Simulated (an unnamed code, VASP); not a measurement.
# Two plane-wave programs on TlCl

```xyz
2
Lattice="3.7765 0.0000 0.0000 0.0000 3.8340 0.0000 0.0000 0.0000 3.8340" Properties=species:S:1:pos:R:3 pbc="T T T"
Tl    0.0000    0.0000    0.0000
Cl    1.8882    1.9170    1.9170
```

Change from the starting cell: strain -0.0150 x Voigt [1, 0, 0, 0, 0, 0], atoms carried along.

Alike in both runs: task single point; functional PBE; dispersion D3(BJ); k mesh 8 × 8 × 8; occupations gaussian, width 0.05 eV; no spin polarisation.

|  | VASP | unnamed code |
| --- | --- | --- |
| version | VASP 6.6.1 | unnamed code |
| potentials or method | VASP PAW PBE potentials, release 64 (Tl_d, Cl) | scalar-relativistic, plane waves, PAW |
| plane-wave cutoff (eV) | 520 | 420 |
| valence electrons in the cell | 20 | 20 |

|  | VASP | unnamed code | unnamed code less VASP |
| --- | --- | --- | --- |
| gap on the k mesh at the Fermi level (eV) | 1.97 | 1.96 | -0.007 |
| least direct gap on the mesh (eV) | 1.99 | 1.99 | -0.007 |
| pressure (GPa) | 0.4 | 0.5 | +0.07 |
| largest component of the traceless stress (GPa) | 0.28 | 0.28 | 0.000 |

With one functional, cell and mesh, what is left measures potentials, basis and numerics.

Caveats: spin-orbit coupling is left out, which as a rule narrows the gap of such compounds by several tenths of an eV. A k mesh can miss the band edges.
